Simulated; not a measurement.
# CrN (P-6m2): a series of runs, part 2 of 2

## (3) Relaxation of cell and atoms, PBEsol+D3(BJ), collinear spin, ferromagnetic start

input.yaml reads:

```yaml
crystal:
  lattice:
    - [2.6717856673, 0.0, 0.0]
    - [-1.3358928337, 2.3138342614, 0.0]
    - [0.0, 0.0, 2.57894308]
  atoms:
    - { symbol: Cr, position: [0.6666666667, 0.3333333333, 0.5], spin: 3.0 }
    - { symbol: "N", position: [0.3333333333, 0.6666666667, 0.0] }
hamiltonian:
  xc: pbesol
  pseudopotentials: { kind: paw }
  dispersion: d3bj
magnetization:
  spin_polarized: true
kpoints:
  mp_grid: { grid: [11, 11, 10] }
scf:
  occupations: { method: fermi_dirac, width: 0.05 }
output:
  forces: true
  stress: true
  eigenvalues: true
relax:
  f_tol: 0.01
  max_steps: 40
  cell: { stress_tol: 0.05 }
```

Potentials or basis: built-in PAW.

Started as:

```
dft run input.yaml --threads 2 --pin off --max-ram 5632MiB --backend cpu --events-out ev --progress --plain --runs-dir out
```

It took 22 s on 2 threads of Arm Neoverse V2, shared host; peak memory 0.34 GiB.

The run converged. Its results:

```yaml
Free_energy: -3729.7484 eV
Relaxed_volume: 7.67 Å³/atom
Relaxed_cell: a = 2.631 Å, b = 2.631 Å, c = 2.558 Å, α = 90.00°, β = 90.00°, γ = 120.00°
Space_group_after_relaxing_to_0.05_Å: P-6m2 (No. 187)
Energy_gained_by_relaxing: 14.0 meV/atom
Ionic_steps: 7
Pressure_after_relaxing: 0.0 GPa
Band_gap_on_the_k_mesh: none (metal or under the smearing width)
Net_moment: 0.00 μB per cell
Absolute_moment: 0.00 μB per cell
```

The path:
```csv
step,energy change (eV),largest force (eV/Å),volume (Å³)
1,0.0000,0.0000,15.94
2,-0.0248,0.0000,15.57
3,-0.0304,0.0000,15.33
4,-0.0303,0.0000,15.35
5,-0.0281,0.0000,15.35
6,-0.0281,0.0000,15.34
7,-0.0280,0.0000,15.34
```

Final structure:
```
CELL_PARAMETERS angstrom
2.63122 0.00000 0.00000
-1.31561 2.27870 0.00000
0.00000 0.00000 2.55826
ATOMIC_POSITIONS crystal
Cr 0.66667 0.33333 0.50000
N 0.33333 0.66667 0.00000
```

Levels at points of the mesh, in eV from the Fermi level:
Spin up:
| k point | band 7 | band 8 | band 9 | band 10 | band 11 | band 12 | band 13 | band 14 |
| --- | --- | --- | --- | --- | --- | --- | --- | --- |
| (0.00, 0.00, 0.00) | -4.80 | -4.37 | -2.71 | 0.32 | 0.32 | 2.47 | 2.47 | 6.34 |
| (0.00, 0.00, -0.50) | -3.89 | -3.89 | -1.57 | -1.57 | 0.76 | 1.87 | 1.87 | 10.81 |
Spin down:
```
            k point  band 8  band 9  band 10  band 11  band 12  band 13
 (0.00, 0.00, 0.00)   -4.37   -2.71     0.32     0.32     2.47     2.47
(0.00, 0.00, -0.50)   -3.89   -1.57    -1.57     0.76     1.87     1.87
```

Caveat: the starting moments collapsed, and a magnetic state may lie lower; the plane-wave basis is chosen anew once the cell has moved, so the energies of steps on either side of that aren't comparable; the pressure holds a Pulay correction of +0.8 GPa for the finite cutoff; pairwise dispersion overbinds metals, which lowers pressure and volume; the PAW data sets come from PBE, with cores solved anew for the run's functional, which leaves a small shift of forces and pressure; the starting moments weren't kept.

## (4) Relaxation of cell and atoms, PBEsol+D4, collinear spin, ferromagnetic start

input.yaml, as its differences from that of step 3:

```diff
@@ -11,3 +11,3 @@
   pseudopotentials: { kind: paw }
-  dispersion: d3bj
+  dispersion: d4
 magnetization:
@@ -22,2 +22,6 @@
   eigenvalues: true
+  write_density: true
+  write_potential: true
+  elf: true
+  volumetric_format: npy
 relax:
```

Potentials or basis: built-in PAW.

Started as:

```
dft run input.yaml --threads 2 --pin off --max-ram 5632MiB --backend cpu --events-out ev --progress --plain --runs-dir out
```

Log:

```text
Warning: RAYON_NUM_THREADS=2 ignored (pool sized by the plan → 2); use --threads N
Engine: dft, aarch64-unknown-linux-gnu
Pseudopotentials: kind: paw
Pseudopotential: Cr, paw, valence charge 14, recommended cutoff 420 eV (normal), Cr.paw
Pseudopotential: N, paw, valence charge 5, recommended cutoff 420 eV (normal), N.paw
Functional definition: PBEsol
  exchange = pbesol_x
  correlation = pbesol_c
Crystal: 2 atoms, lattice volume = 15.943 Å³
Basis set: ecut = 420 eV, 315 PW (Γ), exchange–correlation on 36×36×36 points (8 copies of the dense FFT grid, shifted against one another)
Bands: 15, of which v1, the nominal top of the filled ones, is band 10 counted from 1 (9 counted from 0)
[... 161 lines left out ...]
--- Forces (eV/Å), atoms counted from 1 ---
  atom   1  Cr     0.00000000     0.00000000     0.00000000
  atom   2  N      0.00000000     0.00000000     0.00000000
  max |Σ_I F_I| component: 4.44e-16 eV/Å
--- Stress (GPa, compression-positive) ---
        0.007617      -0.000000       0.000000
       -0.000000       0.007617       0.000000
        0.000000       0.000000      -0.004425
  P = ⅓ Tr σ = 0.0036 GPa (0.036 kbar)
--- Band table (eV; the first three rows and the last of 192) ---
  k-point 0 ↑: bands = ["-52.0612", "-23.4748", "-23.1778", "-23.1778", "1.3841", "15.6223", "15.6223", "16.0608", "17.7139", "20.7292", "20.7292", "22.8714", "22.8714", "26.7072", "35.9987"]
  k-point 1 ↑: bands = ["-52.0545", "-23.5314", "-23.1728", "-23.1728", "1.5748", "15.3786", "15.7142", "15.7142", "18.1417", "20.3779", "20.3779", "22.9999", "22.9999", "26.9868", "36.3280"]
  k-point 2 ↑: bands = ["-52.0371", "-23.6779", "-23.1599", "-23.1599", "2.1104", "13.9619", "15.9592", "15.9592", "18.9835", "19.7007", "19.7007", "23.0617", "23.0617", "27.7035", "36.5744"]
  k-point 95 ↓: bands = ["-51.8916", "-23.8858", "-23.5574", "-23.4413", "4.7851", "11.6110", "12.6645", "15.4257", "18.7778", "21.5065", "22.2571", "23.2624", "24.9944", "28.7997", "33.0019"]
--- Relaxed structure (5 steps of the walk, 5 accepted, 2 SCFs on fresh bases) ---
  F+E_penalty+E_count = -3729.60533194 eV   max|allowed force component| = 2.220e-16 eV/Å   (the final SCF, on the basis selected at the relaxed cell)
  cell:  # Å, volume = 15.3930 Å³
    - [2.635300232507483, 2.8473275012708115e-11, 1.1347427642472248e-29]
    - [-1.3176501162784002, 2.2822369479362816, 9.09625212708172e-19]
    - [-1.0525007898627504e-33, 1.0138460160618376e-18, 2.5593691943085273]
  atoms:
    - { symbol: Cr, position: [0.6666666666666666, 0.33333333333333326, 0.49999999999999994] }
    - { symbol: N, position: [0.33333333333333326, 0.6666666666666665, -3.851859888774472e-34] }
```

rho_z.tsv:

```text
# z_ang	rho[e/angstrom^3]	rho_spin[e/angstrom^3]
# format = dft-planar-average/11
# lattice	2.635300233	0.000000000	0.000000000
# lattice	-1.317650116	2.282236948	0.000000000
# lattice	-0.000000000	0.000000000	2.559369194
# sites	2
# site	24	1.317650116	0.760745649	1.279684597
# site	7	-0.000000000	1.521491299	0.000000000
0.000000	9.262724e-1	-1.673820e-10
0.142187	8.999428e-1	-1.890942e-10
0.284374	8.222065e-1	-2.105466e-10
0.426562	7.223836e-1	-2.050252e-10
0.568749	6.922816e-1	-2.541885e-10
0.710936	8.438957e-1	-5.029095e-10
[... 10 lines left out ...]
2.274995	8.222065e-1	-2.105466e-10
2.417182	8.999428e-1	-1.890942e-10
```

Wall time 26 s (2 threads of Arm Neoverse V2, shared host); peak memory 0.33 GiB.

Results:

| Property | Result |
| --- | --- |
| Free energy | -3729.6053 eV |
| Relaxed volume | 7.70 Å³/atom |
| Relaxed cell | a = 2.635 Å, b = 2.635 Å, c = 2.559 Å, α = 90.00°, β = 90.00°, γ = 120.00° |
| Space group after relaxing (to 0.05 Å) | P-6m2 (No. 187) |
| Energy gained by relaxing | 11.5 meV/atom |
| Ionic steps | 7 |
| Pressure after relaxing | 0.0 GPa |
| Band gap on the k mesh | none (metal or under the smearing width) |
| Net moment | 0.00 μB per cell |
| Absolute moment | 0.00 μB per cell |

Step by step:
| step | energy change (eV) | largest force (eV/Å) | volume (Å³) |
| --- | --- | --- | --- |
| 1 | 0.0000 | 0.0000 | 15.94 |
| 2 | -0.0204 | 0.0000 | 15.61 |
| 3 | -0.0251 | 0.0000 | 15.39 |
| 4 | -0.0251 | 0.0000 | 15.40 |
| 5 | -0.0230 | 0.0000 | 15.40 |
| 6 | -0.0231 | 0.0000 | 15.39 |
| 7 | -0.0230 | 0.0000 | 15.39 |

Final structure:
```xyz
2
Lattice="2.6353 0.0000 0.0000 -1.3177 2.2822 0.0000 0.0000 0.0000 2.5594" Properties=species:S:1:pos:R:3 pbc="T T T"
Cr    1.3177    0.7607    1.2797
N     0.0000    1.5215    0.0000
```

Levels at points of the mesh, in eV from the Fermi level:
Spin up:
| k point | band 7 | band 8 | band 9 | band 10 | band 11 | band 12 | band 13 | band 14 |
| --- | --- | --- | --- | --- | --- | --- | --- | --- |
| (0.00, 0.00, 0.00) | -4.79 | -4.35 | -2.69 | 0.32 | 0.32 | 2.46 | 2.46 | 6.30 |
| (0.00, 0.00, -0.50) | -3.88 | -3.88 | -1.56 | -1.56 | 0.77 | 1.86 | 1.86 | 10.78 |
Spin down:
| k point | band 8 | band 9 | band 10 | band 11 | band 12 | band 13 |
| --- | --- | --- | --- | --- | --- | --- |
| (0.00, 0.00, 0.00) | -4.35 | -2.69 | 0.32 | 0.32 | 2.46 | 2.46 |
| (0.00, 0.00, -0.50) | -3.88 | -1.56 | -1.56 | 0.77 | 1.86 | 1.86 |

Caveat: the starting moments collapsed, and a magnetic state may lie lower; the plane-wave basis is chosen anew once the cell has moved, so the energies of steps on either side of that aren't comparable; the pressure holds a Pulay correction of +0.8 GPa for the finite cutoff; pairwise dispersion overbinds metals, which lowers pressure and volume; the PAW data sets come from PBE, with cores solved anew for the run's functional, which leaves a small shift of forces and pressure; the starting moments weren't kept. With open d or f shells a metallic result of PBEsol can be an artefact of self-interaction; +U or a hybrid may open a gap.
